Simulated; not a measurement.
The system is AgI.

```xyz
2
Lattice="0.0000 3.2365 3.2365 3.2365 0.0000 3.2365 3.2365 3.2365 0.0000" Properties=species:S:1:pos:R:3 pbc="T T T"
I     4.8548    4.8548    4.8548
Ag    0.0000    0.0000    0.0000
```

Measurements of this composition are mostly on another form, of space group No. 229.

Base run:

* Program: an electronic-structure code
* Functional: PBEsol
* Potentials or basis: all-electron LAPW, inner shells corrected to Dirac's equation
* Cutoff: 251 eV (chosen from the basis error)
* Basis error allowed: 0.001 eV/atom
* k mesh: 7 × 7 × 7
* Occupations: fermi-dirac, width 0.05 eV
* Spin: no spin polarisation

Its results: band gap on the k mesh 1.20 eV, direct; pressure -0.3 GPa.

Task: After a change of settings the same cell gave: band gap on the k mesh 2.26 eV, direct; pressure 1.6 GPa. Which change was it?
A. potentials or basis from all-electron LAPW, inner shells corrected to Dirac's equation to all-electron LAPW, non-relativistic
B. potentials or basis from all-electron LAPW, inner shells corrected to Dirac's equation to all-electron LAPW, scalar-relativistic
C. potentials or basis from all-electron LAPW, inner shells corrected to Dirac's equation to all-electron PAW datasets made for the crystal

Result: A.

Caveats: spin-orbit coupling is left out, which moves the levels of the heavy elements; relativity is left out, which matters for the heavier elements (some runs).

The runs don't all hold the same shells in valence.

Cost: 4 timed runs behind this (PBEsol band structure; inputs of 2 atoms) needed 11 to 12 s of wall time each, on one thread of Intel Xeon 6975P-C (Granite Rapids). Launch command: `dft run input.yaml --threads 1 --pin off --max-ram 3072MiB --backend cpu --events-out ev --progress --plain --runs-dir out`. The hosts were shared with other jobs. The program was a development build.
